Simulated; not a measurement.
CSO:

```
S O C
1.0
     2.60072   -3.62786    0.00000
     2.60072    3.62786    0.00000
    -0.93099    0.00000    4.14162
S O C
1 1 1
Direct
  0.31168 0.31168 0.99850
  0.78374 0.78374 0.43643
  0.58039 0.58039 0.24835
```

The cell comes from a database or a generator and needn't be the stable form of this composition.

Program: an electronic-structure code. Alike in all runs: task band structure; potentials or basis built-in PAW; no spin polarisation; cell as given.

Task: Order these runs on this cell by their band gap on the k mesh, lowest first.
A. level r2SCAN; k mesh 6 × 6 × 6; cutoff (eV) 500; smearing fixed; level r2scan; run kind scf
B. level HSE06; k mesh 4 × 4 × 4; cutoff (eV) 420; smearing fixed; level hse06; run kind scf
C. level PBE0; k mesh 4 × 4 × 4; cutoff (eV) 420; smearing fixed; level pbe0; run kind scf
D. level PBEsol; k mesh 7 × 7 × 7; cutoff (eV) 420; smearing fermi-dirac 0.05 eV; points for each segment of the path 14

Result: D (4.90 eV), A (5.36 eV), B (6.24 eV), C (7.01 eV).

Caveats: forces of over 1 eV/Å show positions far from the minimum, so gaps and moduli don't describe the material at rest.

A k mesh can miss the band edges.

Not every run made on this cell is shown here.

Run times: 4 timed runs behind this (inputs of 3 atoms) took 6.5 to 24 s of wall time each, on 2 threads of AMD EPYC 7R13 (Zen 3) or Arm Neoverse V2, plus one NVIDIA H100 GPU for 2 of the runs. The hosts were shared with other jobs. The program was a development build.
